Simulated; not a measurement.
## CuCl2 under changes of volume

One of the cells (29.413 Å³/atom); the others are scaled copies at fixed shape and fractional positions:

```xyz
3
Lattice="4.5206 0.0000 0.0000 0.0000 4.5206 0.0000 0.0000 0.0000 4.3177" Properties=species:S:1:pos:R:3 pbc="T T T"
Cu    0.0000    0.0000    0.0000
Cl    0.0000    2.2603    0.0000
Cl    2.2603    0.0000    0.0000
```

Measurements of this composition are mostly on another form, of space group No. 12.

* Program: an electronic-structure code
* Functional: r2SCAN
* Potentials or basis: all-electron LAPW, scalar-relativistic
* Cutoff: 284 eV (chosen from the basis error)
* Basis error allowed: 0.002 eV/atom
* k mesh: 6 × 6 × 6
* Occupations: fermi-dirac, width 0.05 eV
* Spin: no spin polarisation

```tsv
volume (Å³/atom)	energy over the lowest point (meV/atom)	pressure (GPa)
27.648	5.34	1.7
28.236	1.04	0.7
28.824	0.00	-0.1
29.413	?	?
30.001	6.21	-1.5
30.589	12.85	-2.1
31.177	21.49	-2.6
```

What does the run at 29.413 Å³/atom give?

Energy over the lowest point 1.83 meV/atom; pressure -0.8 GPa.

Worked out: A Birch-Murnaghan fit of order 3 (a polynomial in V^(-2/3)) to the other rows has its minimum at 28.73 Å³/atom with B0 = V·E''(V) = 39 GPa and B' = 4.9 at fixed shape and positions, which overstates the stiffness. It gives 1.83 meV/atom at 29.413 Å³/atom, against the run's 1.83, and -dE/dV = -0.9 GPa, against -0.8.

Energies are extrapolated to zero smearing.

Caveats: an odd number of electrons without spin polarisation forces a metal; a magnetic or distorted state may lie lower; the run has no spin polarisation.

Time and hardware: 7 timed runs behind this (r2SCAN single point; inputs of 3 atoms) took 30 to 34 s of wall time each (median 30 s), on 2 threads of Intel Xeon at 2.5 GHz (Skylake/Cascade Lake). Launch command: `dft run input.yaml --threads 2 --pin off --max-ram 6144MiB --backend cpu --events-out ev --progress --plain --runs-dir out`. The hosts were shared, so the times are rough. The program was a development build.
